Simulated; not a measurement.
Input and command of a plane-wave DFT calculation:

```yaml
crystal:
  lattice:
    - [4.47168536, 0.0, 0.0]
    - [0.0, 4.47168536, 0.0]
    - [0.0, 0.0, 4.47168536]
  atoms:
    - { symbol: Al, position: [0.0, 0.0, 0.0] }
    - { symbol: Ga, position: [0.5, 0.5, 0.0] }
    - { symbol: Ga, position: [0.5, 0.0, 0.5] }
    - { symbol: Ga, position: [0.0, 0.5, 0.5] }
    - { symbol: "N", position: [0.75571442, 0.75571442, 0.24428558] }
    - { symbol: "N", position: [0.75571442, 0.24428558, 0.75571442] }
    - { symbol: "N", position: [0.24428558, 0.75571442, 0.75571442] }
    - { symbol: "N", position: [0.24428558, 0.24428558, 0.24428558] }
basis:
  ecutwfc: 420
kpoints:
  mp_grid: { grid: [4, 4, 4] }
hamiltonian:
  xc: pbe
scf:
  occupations: { method: gaussian, width: 0.1 }
output:
  forces: true
  stress: true
  eigenvalues: true
```

```bash
dft run input.yaml --threads 2 --pin off --max-ram 5120MiB --backend cpu --events-out ev --progress --plain --runs-dir out
```

Processor: Intel(R) Xeon(R) Processor @ 2.70GHz, 2 threads, on a host shared with other jobs.

Question: How long does it run, and how much memory does it take?

Answer: About 1.9 s on 2 threads of Intel(R) Xeon(R) Processor @ 2.70GHz, on a shared host, peak memory 0.35 GiB. It solves 39 bands at 10 k points (the mesh reduced by the symmetry that the task leaves, which can be less than the crystal's) with about 1743 plane waves, in 6 SCF iterations.
